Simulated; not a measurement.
From the elastic tensor of LiPb at 15 GPa (stress–strain coefficients) to moduli and sound speeds

All numbers below come from DFT PBEsol, scalar-relativistic, plane waves, PAW. Plane waves to 420 eV; Γ-centred k mesh 14×14×14; Fermi-Dirac smearing of 0.15 eV. No spin polarisation.

Symmetry: Pm-3m, No. 221, cubic system. Conventional cell: a = 3.240 Å, b = 3.240 Å, c = 3.240 Å, α = 90.00°, β = 90.00°, γ = 90.00°. Around Li (site symmetry m-3m) lie 8 Pb at 2.81 Å. Around Pb (site symmetry m-3m) lie 8 Li at 2.81 Å.

In a metal, frequencies and elastic constants depend on the k mesh and the smearing, soft modes and shear constants most. Spin–orbit coupling is left out, which can shift energies with elements as heavy as these. Other phases may be more stable at this pressure.

Relaxed-ion constants (GPa, on the Cartesian axes of the calculation):
C11 = 136.9, C12 = 72.4, C13 = 76.4, C14 = 5.6, C22 = 136.9, C23 = 76.4, C24 = -5.6, C33 = 133.0, C44 = 36.2, C55 = 36.2, C56 = 5.6, C66 = 32.2 GPa; the others vanish.

Density 10.456 g/cm³; 2 atoms in 34.01 Å³.

The values that follow are for a polycrystal of randomly turned grains, by Hill's mean where one number stands.

With S = C⁻¹: B_V = (C11+C22+C33+2(C12+C13+C23))/9, G_V = (C11+C22+C33−C12−C13−C23+3(C44+C55+C66))/15, 1/B_R = S11+S22+S33+2(S12+S13+S23), 15/G_R = 4(S11+S22+S33−S12−S13−S23)+3(S44+S55+S66); Hill is their mean. Then v_l = √((B+4G/3)/ρ), v_t = √(G/ρ), v_m = [(2/v_t³+1/v_l³)/3]^(−1/3) and Θ = (ħ/k_B)·v_m·(6π²n/V)^(1/3) for n atoms in the volume V; E = 9BG/(3B+G), ν = (3B−2G)/(2(3B+G)) and A^U = 5G_V/G_R + B_V/B_R − 6.

- Bulk modulus, Voigt / Reuss / Hill: 95.2 / 95.2 / 95.2 GPa
- Shear modulus, Voigt / Reuss / Hill: 33.0 / 32.1 / 32.6 GPa
- Young's modulus: 88 GPa
- Poisson ratio: 0.347
- Pugh ratio B/G: 2.92
- Universal anisotropy index: 0.15
- Longitudinal and transverse sound speeds: 3641 and 1765 m/s
- Debye temperature from the mean sound speed: 230 K

Cost: 1 run of about 2.1 core-minutes, on Arm Neoverse V1 (shared hosts).